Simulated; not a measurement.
BaMn2P2:

```xyz
5
Lattice="-2.0185 2.0185 6.5305 2.0185 -2.0185 6.5305 2.0185 2.0185 -6.5305" Properties=species:S:1:pos:R:3 pbc="T T T"
Ba    0.0000    0.0000    0.0000
Mn    2.0185    0.0000    3.2652
Mn    0.0000    2.0185    3.2652
P     0.0000    0.0000    8.3982
P     0.0000    0.0000    4.6628
```

| Quantity | Value |
| --- | --- |
| Program | unnamed code |
| Task | relaxation of cell and atoms |
| Functional | BLYP |
| Dispersion | D3(BJ) |
| Potentials or basis | built-in PAW |
| Cutoff | 420 eV (not typed: the program's choice for these potentials) |
| k mesh | 9 × 9 × 9 |
| Occupations | fermi-dirac, width 0.05 eV |
| Spin | collinear spin, ferromagnetic start |
| Starting moments | [0.0, 4.0, 4.0, 0.0, 0.0] μB |

At the start: volume 21.29 Å³/atom.

**Question.** Where does the relaxation end?

**Answer.** It ends after 6 steps and the volume is 18.08 Å³/atom (-15.0 %); space group I4/mmm (No. 139, to 0.05 Å); moment 2.79 μB per cell.

Step by step:
```
step  energy change (eV)  largest force (eV/Å)  volume (Å³)
   1              0.0000                1.4731       106.43
   2             -0.7893                1.2868        94.85
   3             -0.9992                0.2660        90.77
   4             -1.0063                0.0239        90.39
   5             -1.0064                0.0013        90.42
   6             -1.0050                0.0012        90.42
```

Final structure:
```cif
data_structure
_symmetry_space_group_name_H-M 'P 1'
_symmetry_Int_Tables_number 1
_cell_length_a 6.8975
_cell_length_b 6.8975
_cell_length_c 6.8975
_cell_angle_alpha 148.280
_cell_angle_beta 148.280
_cell_angle_gamma 45.473
_cell_volume 90.42
loop_
_atom_site_label
_atom_site_type_symbol
_atom_site_fract_x
_atom_site_fract_y
_atom_site_fract_z
_atom_site_occupancy
Ba1 Ba 0.00000 0.00000 0.00000 1
Mn1 Mn 0.25000 0.75000 0.50000 1
Mn2 Mn 0.75000 0.25000 0.50000 1
P1 P 0.65092 0.65092 0.00000 1
P2 P 0.34908 0.34908 0.00000 1
```

Caveat: the volume moved by over 15 %; the plane-wave basis is chosen anew once the cell has moved, so the energies of steps on either side of that aren't comparable; the volume moved by -15 % from the deposited cell, more than functionals usually miss; only a ferromagnetic start was run, and an antiferromagnetic order may lie lower in energy; the PAW data sets come from PBE, with cores solved anew for the run's functional, which leaves a small shift of forces and pressure.

Time and hardware: the BLYP+D3(BJ) cell relaxation behind this (5 atoms in its input) took 5.4 min of wall time on 2 threads of Intel Xeon at 2.5 GHz (Skylake/Cascade Lake), with a peak memory of 0.74 GiB. Command: `dft run input.yaml --threads 2 --pin off --max-ram 5632MiB --backend cpu --events-out ev --progress --plain --runs-dir out`. The host was shared with other jobs. The program was a development build.
